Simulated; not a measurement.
**NbB2: a single-point run**

Wanted: a converged single-point run for NbB2, and a check of what comes out. The structure is shown as the input types it.

Program: an electronic-structure code. Level of theory: DFT, PBE, all-electron LAPW, scalar-relativistic. These are calculated values, not measurements.

1 further run of the same task is left out (it didn't finish).

### 1 The system as given

It takes space group P6/mmm (No. 191, hexagonal). Conventional cell: a = 3.111 Å, b = 3.111 Å, c = 3.345 Å, α = 90.00°, β = 90.00°, γ = 120.00°. Around Nb (site symmetry 6/mmm) lie 12 B at 2.45 Å. Around B (site symmetry -6m2) lie 3 B at 1.80 Å and 6 Nb at 2.45 Å.

Coordinates:

```
CELL_PARAMETERS angstrom
3.11109 0.00000 0.00000
-1.55555 2.69429 0.00000
0.00000 0.00000 3.34521
ATOMIC_POSITIONS crystal
Nb 0.00000 0.00000 0.00000
B 0.33333 0.66667 0.50000
B 0.66667 0.33333 0.50000
```

### 2 Running it

File input.yaml:

```yaml
crystal:
  lattice:
    - [3.1110939549, 0.0, 0.0]
    - [-1.5555469774, 2.6942863985, 0.0]
    - [0.0, 0.0, 3.34520631]
  atom:
    - { symbol: Nb, position: [0.0, 0.0, 0.0] }
    - { symbol: B, position: [0.3333333333, 0.6666666667, 0.5] }
    - { symbol: B, position: [0.6666666667, 0.3333333333, 0.5] }
kpoints:
  mp_grid: { grid: [13, 13, 11] }
  band_path:
    path:
      - [0.0, 0.0, 0.0]
      - [0.5, 0.0, 0.0]
      - [0.3333333333, 0.3333333333, 0.0]
      - [0.0, 0.0, 0.0]
      - [0.0, 0.0, 0.5]
      - [0.5, 0.0, 0.5]
      - [0.3333333333, 0.3333333333, 0.5]
      - [0.0, 0.0, 0.5]
      - [0.5, 0.0, 0.5]
    npoints: 14
scf:
  occupations: { method: fermi_dirac, width: 0.05 }
  max_iter: 80
hamiltonian:
  xc: pbe
  pseudopotentials: { kind: all_electron, lapw: { basis_error: 0.001 } }
output:
  forces: true
  stress: true
  eigenvalues: true
  populations: true
```

The run is started by

```bash
> dft run input.yaml --threads 1 --pin off --max-ram 3072MiB --backend cpu --events-out ev --progress --plain --runs-dir out
```

What happens when this is run?

The run ended at the input check. The line that matters: «line 6 column 3: unknown field `atom`, expected one of checkpoint, saddle_side, structure_sha256, lattice, periodic, ...»

A key is misspelt, and the program accepts no key that it doesn't know.

Remedy: correct the name of the key.
